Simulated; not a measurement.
Here is a calculation.

The input input.yaml:

```yaml
crystal:
  lattice:
    - [1.3459330638, 0.7770748167, 4.2939193827]
    - [-1.3459330638, 0.7770748167, 4.2939193827]
    - [0.0, -1.5541496334, 4.2939193827]
  atoms:
    - { symbol: Pd, position: [0.5, 0.5, 0.5] }
    - { symbol: Co, position: [0.0, 0.0, 0.0], spin: 2.0, spin_axis: [2.0, 0.0, 0.0] }
hamiltonian:
  xc: pbesol
  pseudopotentials: { kind: paw_fr }
magnetization:
  noncollinear: true
  spin_orbit: true
kpoints:
  mp_grid: { grid: [11, 11, 11] }
  band_path:
    path:
      - [[0.0, 0.0, 0.0], [0.5, 0.0, 0.0], [0.5, 0.1885003314, -0.1885003314]]
      - [[0.8114996686, 0.5, 0.1885003314], [0.5, 0.5, 0.5], [0.0, 0.0, 0.0], [0.3442501657, 0.0, -0.3442501657]]
      - [[0.6557498343, 0.3442501657, 0.0], [0.5, 0.5, 0.0], [0.6557498343, 0.6557498343, 0.1885003314], [0.5, 0.5, 0.5]]
      - [[0.5, 0.0, 0.0], [0.8114996686, 0.3442501657, 0.3442501657]]
    npoints: 14
scf:
  occupations: { method: fermi_dirac, width: 0.05 }
  n_extra_bands: 6
output:
  forces: true
  stress: true
  eigenvalues: true
  fatbands: false
  write_density: true
  write_potential: true
  elf: true
  volumetric_format: npy
```

Potentials or basis: built-in PAW.

Command:

```console
$ dft run input.yaml --threads 2 --pin off --max-ram 5632MiB --backend cpu --events-out ev --progress --plain --runs-dir out
```

Question: Predict the absolute moment.

Answer: 2.38 μB per cell.

Question: Predict the band gap on the k mesh.

Answer: None (metal or under the smearing width).

Question: What does it give for the net moment?

Answer: 2.18 μB per cell.

Stress tensor (GPa, compression positive):
```
-10.55   0.00   0.00
  0.00 -10.54   0.00
  0.00   0.00  -9.14
```

Caveat: the PAW data sets come from PBE, with cores solved anew for the run's functional, which leaves a small shift of forces and pressure; the thresholds are loose for stress.

Timing: the PBEsol band structure with spin-orbit coupling behind this (2 atoms in its input) took 2 min of wall time on 2 threads of Arm Neoverse V1, with a peak memory of 0.93 GiB. The host was shared, and the program was a development build.
